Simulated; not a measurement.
Ti3In:

```xyz
4
Lattice="4.1562 0.0000 0.0000 0.0000 4.1562 0.0000 0.0000 0.0000 4.1562" Properties=species:S:1:pos:R:3 pbc="T T T"
In    0.0000    0.0000    0.0000
Ti    2.0781    2.0781    0.0000
Ti    2.0781    0.0000    2.0781
Ti    0.0000    2.0781    2.0781
```

The cell comes from a database or a generator and needn't be the stable form of this composition.

| Item | Value |
| --- | --- |
| Program | unnamed code |
| Task | single point |
| Functional | PBEsol |
| Potentials or basis | all-electron LAPW, scalar-relativistic |
| Cutoff | 220 eV (chosen from the basis error) |
| Basis error allowed | 0.001 eV/atom |
| k mesh | 7 × 7 × 7 |
| Occupations | fermi-dirac, width 0.05 eV |
| Spin | no spin polarisation |

On this cell: pressure -3.7 GPa; largest force zero by symmetry; band gap on the k mesh none (metal or under the smearing width).

The same run follows on a disturbed copy (atoms moved at random, drawn with an rms of 0.05 Å):

```
CELL_PARAMETERS angstrom
4.15623 0.00000 0.00000
0.00000 4.15623 0.00000
0.00000 0.00000 4.15623
ATOMIC_POSITIONS crystal
In 0.99980 0.00632 0.99745
Ti 0.49889 0.50719 0.00411
Ti 0.48809 0.99708 0.50832
Ti 0.99502 0.50842 0.50147
```

Question: What does the disturbed cell give?

Answer: The energy (extrapolated to zero smearing) moves by +4.3 meV/atom; pressure -3.6 GPa; largest force 0.448 eV/Å; band gap on the k mesh none (metal or under the smearing width).

Forces in eV/Å, atoms in the order of the input:
```
In  -0.210  0.014  0.251
Ti  -0.116 -0.062 -0.013
Ti   0.328  0.160 -0.260
Ti  -0.003 -0.112  0.022
```

Stress tensor (GPa, compression positive):
```
-3.52  0.01 -0.11
 0.01 -3.62  0.01
-0.11  0.01 -3.53
```

Time and hardware: of two timed runs behind this (PBEsol single point; inputs of 4 atoms), the shorter needed 14 s of wall time and the longer 3.5 min, on 2 threads of Arm Neoverse N1. Launch command: `dft run input.yaml --threads 2 --pin off --max-ram 8192MiB --backend cpu --events-out ev --progress --plain --runs-dir out`. The hosts were shared with other jobs. The program was a development build.
